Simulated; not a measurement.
ZrTiN2:

```
Zr Ti N
1.0
     3.15874    0.00000    0.00000
     0.00000    3.15874    0.00000
     0.00000    0.00000    4.45966
Zr Ti N
1 1 2
Cartesian
  0.0000 0.0000 0.0000
  1.5794 1.5794 2.2298
  1.5794 1.5794 0.0000
  0.0000 0.0000 2.2298
```

The cell comes from a database or a generator and needn't be the stable form of this composition.

Base run:

| Item | Value |
| --- | --- |
| Program | unnamed code |
| Functional | PBEsol |
| Potentials or basis | all-electron PAW datasets made for the crystal |
| Cutoff | 340 eV (chosen from the basis error) |
| k mesh | 8 × 8 × 6 |
| Occupations | fermi-dirac, width 0.05 eV |
| Spin | no spin polarisation |

Its results: pressure -10.0 GPa.

Question: After a change of settings the same cell gave: pressure -8.6 GPa. Which change was it?
A. potentials or basis from all-electron PAW datasets made for the crystal to all-electron LAPW, scalar-relativistic; cutoff from 340 eV (chosen from the basis error) to 286 eV (chosen from the basis error)
B. potentials or basis from all-electron PAW datasets made for the crystal to all-electron LAPW, inner shells corrected to Dirac's equation; cutoff from 340 eV (chosen from the basis error) to 286 eV (chosen from the basis error)
C. potentials or basis from all-electron PAW datasets made for the crystal to all-electron LAPW, non-relativistic; cutoff from 340 eV (chosen from the basis error) to 286 eV (chosen from the basis error)

Answer: C.

Caveats: relativity is left out, which matters for the heavier elements (some runs).

The runs don't all hold the same shells in valence.

Cost: 4 timed runs behind this (PBEsol band structure; inputs of 4 atoms) took 17 to 22 s of wall time each, on 2 threads of Arm Neoverse V1. Launch command: `dft run input.yaml --threads 2 --pin off --max-ram 8192MiB --backend cpu --events-out ev --progress --plain --runs-dir out`. The hosts were shared with other jobs. The program was a development build.
